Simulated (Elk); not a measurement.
# Semilocal against TB-mBJ bands of AlAs (F-43m)

```xyz
2
Lattice="0.0000 2.8304 2.8304 2.8304 0.0000 2.8304 2.8304 2.8304 0.0000" Properties=species:S:1:pos:R:3 pbc="T T T"
Al    0.0000    0.0000    0.0000
As    4.2456    4.2456    4.2456
```

The conventional cell has a = 5.661 Å, b = 5.661 Å, c = 5.661 Å, α = 90.00°, β = 90.00°, γ = 90.00°. Al (atom 1) is surrounded by 4 As at 2.45 Å. As (atom 2) is surrounded by 4 Al at 2.45 Å.

Unless marked otherwise, the numbers come from LDA, all-electron APW+lo in Elk 11.2.3 with local patches, scalar-relativistic. k mesh 8×8×8, Fermi-Dirac smearing of 0.027 eV, RKmax 7.5. Cell and positions are as listed in the database, not relaxed.

Q: The LDA gap on a 16×16×16 mesh is 1.351 eV. What does the TB-mBJ potential give (16×16×16 mesh)?

A: 2.169 eV with c = 1.180; the least direct gap is 3.147 eV.

Q: How do the optical peaks compare (independent particles; heights depend on the line widths given, and the highest peak can be another feature in each run)?

A: LDA:

* Window top: 25 eV
* Line width: 0.1905 eV
* Further gaussian width: 0.3 eV
* Highest loss peak energy x: 16.24 eV
* Highest loss peak height x: 4.46
* Highest eps2 peak energy x: 4.193 eV
* Highest eps2 peak height x: 21.92

TB-mBJ:

| Property | Result |
| --- | --- |
| Window top | 25 eV |
| Line width | 0.1905 eV |
| Further gaussian width | 0.3 eV |
| Highest loss peak energy x | 16.82 eV |
| Highest loss peak height x | 4.176 |
| Highest eps2 peak energy x | 4.841 eV |
| Highest eps2 peak height x | 19.12 |
| Refractive index at 1 eV, x-polarised | 2.822 |

Q: How do the band masses compare? Directions are Cartesian, branches that no parabola fits are left out, and branches are counted from each run's own edge, so equal numbers needn't be the same band.

A: LDA:

```
Band gap : 1.351 eV
```

```
      side  k a (r.l.u.)  k b (r.l.u.)  k c (r.l.u.)  direction  number  level from edge (eV)  band mass (mₑ)
conduction           0.5           0.5             0        100       1                     0           0.235
conduction           0.5           0.5             0        001       1                     0           0.844
conduction           0.5           0.5             0        110       1                     0           0.235
conduction           0.5           0.5             0        111       1                     0           0.309
   valence             0             0             0        100       3                     0          -0.109
   valence             0             0             0        100       2                     0          -0.488
   valence             0             0             0        100       1                     0          -0.488
   valence             0             0             0        110       3                     0         -0.0907
   valence             0             0             0        110       2                     0          -0.483
   valence             0             0             0        111       3                     0         -0.0857
```

TB-mBJ:

- Band gap: 2.169 eV

```
      side  k a (r.l.u.)  k b (r.l.u.)  k c (r.l.u.)  direction  number  level from edge (eV)  band mass (mₑ)
conduction           0.5           0.5             0        100       1                     0           0.265
conduction           0.5           0.5             0        001       1                     0           0.926
conduction           0.5           0.5             0        110       1                     0           0.265
conduction           0.5           0.5             0        111       1                     0           0.347
   valence             0             0             0        100       3                     0          -0.178
   valence             0             0             0        100       2                     0          -0.562
   valence             0             0             0        100       1                     0          -0.562
   valence             0             0             0        110       3                     0          -0.138
   valence             0             0             0        110       2                     0          -0.556
   valence             0             0             0        110       1                     0           -5.31
   valence             0             0             0        111       3                     0          -0.128
   valence             0             0             0        111       2                     0           -1.41
   valence             0             0             0        111       1                     0           -1.41
```

Q: On TB-mBJ bands, with local fields and a 10×10×10 mesh, what does TDDFT give with the random-phase approximation with local fields?

A: 

| Quantity | Value |
| --- | --- |
| Window top | 25 eV |
| Line width | 0.1905 eV |
| Further gaussian width | 0.3 eV |
| Highest loss peak energy x | 16.53 eV |
| Highest loss peak height x | 2.939 |
| Highest eps2 peak energy x | 4.854 eV |
| Highest eps2 peak height x | 13.81 |
| Refractive index at 1 eV, x-polarised | 2.618 |

Q: On TB-mBJ bands, with local fields and a 10×10×10 mesh, what does TDDFT give with the bootstrap kernel?

A: 

```json
{
  "Window top": "25 eV",
  "Line width": "0.1905 eV",
  "Further gaussian width": "0.3 eV",
  "Highest loss peak energy x": "16.5 eV",
  "Highest loss peak height x": "2.922",
  "Highest eps2 peak energy x": "4.626 eV",
  "Highest eps2 peak height x": "16.33",
  "Refractive index at 1 eV, x-polarised": "2.744"
}
```

Q: How do the TB-mBJ gap and conduction levels move with ln V (eV, read on the k mesh of the ground-state run, against the valence maximum; volume scaled by ±2 % with shape and fractional positions held)?

A: 

```
Gap slope      : 1.624 eV
TB-mBJ c slope : -0.07713
```

```tsv
name	level slope (eV)
Gamma	-8.33
L	-3.76
K	0.47
X	1.62
W	-0.28
```

Q: And with spin-orbit coupling (10×10×10 mesh, c = 1.179)?

A: The gap on the mesh becomes 2.080 eV (second variation, which gives heavy p splittings somewhat low).

Limits of these numbers: no spin-orbit coupling on heavy atoms; TB-mBJ has no energy functional, levels alone carry meaning; semilocal gaps are low, and what follows the gap (onsets, screening, light masses) shifts with it; this read-out of Elk was held against a second program or published values on a few crystals only; spectra summed at the mesh points alone; TB-mBJ tends to narrow bands, so its masses often come out heavy; local fields cut at few waves; the program warns of few empty states or of its linearisation energies.

Time and hardware: 12 timed runs behind this (inputs of 2 atoms) needed 17 s to 17 min of wall time each (median 59 s), on one thread of Arm Neoverse N1. Launch command: `OMP_NUM_THREADS=1 elk`. The hosts were shared with other jobs, which can slow a run.
